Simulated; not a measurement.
## Yb3Zn8As8 with scf.convergence.dr2_threshold, hamiltonian.hubbard, crystal.symmetry changed

All numbers are calculated (PBE, no spin polarisation, no spin-orbit coupling; PAW set soft_2, 420 eV, k-mesh 3×3×3), not measured. These are the settings of the reference run.

Cell:

```
cell
1.0
    -4.2059    0.0000   -6.8473
    -4.2059    0.0000    6.8473
     4.2059    7.2849    0.0000
As Yb Zn
8 3 8
Direct
  0.5373 0.7938 0.3323
  0.0477 0.2853 0.3339
  0.5330 0.7895 0.8309
  0.0405 0.2971 0.8305
  0.9576 0.7014 0.1691
  0.4659 0.2101 0.1691
  0.9510 0.7138 0.6661
  0.4608 0.2051 0.6672
  0.4989 0.4995 0.9996
  0.9989 0.9992 0.4997
  0.4994 0.4997 0.5000
  0.3392 0.9841 0.3250
  0.8577 0.4818 0.3412
  0.3385 0.9773 0.8363
  0.8582 0.4967 0.8365
  0.1405 0.5021 0.1634
  0.6598 0.0219 0.1635
  0.1414 0.5175 0.6591
  0.6580 0.0152 0.6742
```

The reference run of this cell is solved again as a single point with these keys changed:

| key | reference run | changed run |
| --- | --- | --- |
| scf.convergence.dr2_threshold | not typed | 1e-06 |
| hamiltonian.hubbard | not typed | {sites: [{species: Yb, l: f, u_eff: 3.0}], double_counting: fll} |
| crystal.symmetry | not typed | {detect: false} |

**Question.** Does this change matter?

**Answer.** 

```
            quantity  reference run  changed run
largest force (eV/Å)           0.01         0.11
gap on the mesh (eV)           0.00         0.00
```

The Hamiltonian isn't the same, so energies aren't compared. It took 21 iterations.

Caveats: the reference run: 4f shell without a U, which puts 4f levels too near the Fermi level; a single point, atoms not relaxed again; a change of U can also leave the f or d shell in another state.

Time and hardware: 4 timed runs behind this (inputs of 5 to 20 atoms) took 5.4 to 41 s of wall time each, on 8 threads of AMD EPYC 9R45 (Zen 5). Among them: PBE single point (20 atoms), 5.4 s; PBE cell relaxation (5 atoms), 5.7 s; PBE relaxation (19 atoms), 41 s. Launch command: `dft run input.yaml --threads 8 --pin off --max-ram 14336MiB --backend cpu --events-out ev --progress --plain --runs-dir out`. The times give a sense of scale, and aren't a controlled comparison. The hosts were shared, and the program was a development build.
